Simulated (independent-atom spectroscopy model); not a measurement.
**Data sheet for Ba₂YCu₃O₇ from an independent-atom model**

Density 6.421 g/cm³ (from a cell in the Crystallography Open Database); formula mass 666 g/mol; mass fractions Ba 41.2 %, Y 13.3 %, Cu 28.6 %, O 16.8 %.

**Electron mean free paths.** Computed with TPP-2M (inelastic) and free-atom Dirac partial waves (elastic, transport); the effective attenuation length for overlayers is L = λ(1 − 0.738 ω) with albedo ω = λ/(λ + λ_tr). The TPP-2M gap parameter is set to 0, which shortens the paths if the solid is an insulator. Both formulas are extrapolated above 2 keV.

TPP-2M valence count per formula unit: 82; free-electron plasmon energy 25.6 eV.

```
energy (eV)  inelastic λ (nm)  elastic (nm)  transport (nm)  albedo  attenuation length (nm)
        100             0.484         0.272           0.750   0.392                    0.344
        173             0.583         0.357            1.05   0.357                    0.429
        200             0.625         0.383            1.13   0.356                    0.461
        700              1.38         0.738            3.61   0.276                     1.10
       3000              4.24          1.78            24.4   0.148                     3.78
       4670              6.10          2.38            46.9   0.115                     5.58
       5000              6.45          2.49            51.8   0.111                     5.92
      10000              11.5          4.01             150   0.071                     10.9
```

**Photon attenuation.** Computed as the mass-weighted sum of elemental attenuation coefficients from the Elam tables.

| hν (keV) | μ/ρ (cm²/g) | half-value layer (mm) | photo (%) | coherent (%) | incoherent (%) |
| --- | --- | --- | --- | --- | --- |
| 1.78 | 2368 | 0.000456 | 99.8 | 0.2 | 0.0 |
| 4.31 | 325.7 | 0.00331 | 98.8 | 1.2 | 0.0 |
| 10 | 148.7 | 0.00726 | 98.6 | 1.3 | 0.1 |
| 30 | 10.38 | 0.104 | 94.1 | 4.8 | 1.1 |
| 59.54 | 4.555 | 0.237 | 93.5 | 3.7 | 2.7 |
| 122.1 | 0.7270 | 1.48 | 77.2 | 6.8 | 16.1 |
| 150 | 0.4570 | 2.36 | 68.0 | 7.4 | 24.5 |
| 200 | 0.2609 | 4.14 | 52.3 | 7.7 | 40.0 |
| 249 | 0.1846 | 5.85 | 39.8 | 7.2 | 53.0 |
| 300 | 0.1452 | 7.44 | 30.1 | 6.4 | 63.5 |

**X-ray fluorescence.** Simulated primary fluorescence of a thick homogeneous sample (Sherman equation, xraylib cascade cross sections); no secondary enhancement or detector response. Only a fixed set of main lines is modelled (Kα, Kβ; from Sc Lℓ, Lη, Lα, Lβ1-4,6,15, Lγ1-3; from Gd Mα and Mβ, which are rough), and Siegbahn partners within 80 eV are merged at their weighted mean. Lines under 1 keV or 0.3 % are left out.

Conditions: 30 keV photons, incidence 30°, take-off 60° from the surface.

```tsv
energy (keV)	assignment	relative intensity	depth (μm)
4.465	Ba Lα1,2	1.6	4.3
4.827	Ba Lβ1	1.2	5.2
4.897	Ba Lβ3,4	1.0	5.4
5.157	Ba Lβ2,15	0.36	6.1
8.041	Cu Kα1,2	24.9	7.2
8.905	Cu Kβ1,3	4.2	9.2
14.933	Y Kα1,2	100.0	19
16.734	Y Kβ1,3	20.0	24
17.013	Y Kβ2	2.8	25
```

The depth is the 1/e sampling depth of each line in this geometry.
